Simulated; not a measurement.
AlRu: the effect of functional

AlRu:

```
Ru Al
1.0
     3.01141    0.00000    0.00000
     0.00000    3.01141    0.00000
     0.00000    0.00000    3.01141
Ru Al
1 1
Direct
  0.50000 0.50000 0.50000
  0.00000 0.00000 0.00000
```

The cell isn't the ideal one: volume scaled by 1.02.

Alike in all runs:

- Program: an electronic-structure code
- Task: single point
- Potentials or basis: all-electron LAPW, scalar-relativistic
- Cutoff: 237 eV (chosen from the basis error)
- Basis error allowed: 0.001 eV/atom
- k mesh: 9 × 9 × 9
- Occupations: fermi-dirac, width 0.05 eV
- Spin: no spin polarisation

Question: One run gave: pressure -11.9 GPa. Which functional did it use?
A. LDA
B. PBEsol
C. r2SCAN

Answer: A.

```csv
functional,pressure (GPa)
LDA,-11.9
PBEsol,-7.2
r2SCAN,-5.9
```

Cost: 3 timed runs behind this (inputs of 2 atoms) needed 13 to 19 s of wall time each, on one thread of Intel Xeon at 2.5 GHz (Skylake/Cascade Lake). The hosts were shared, so the times are rough. The program was a development build.
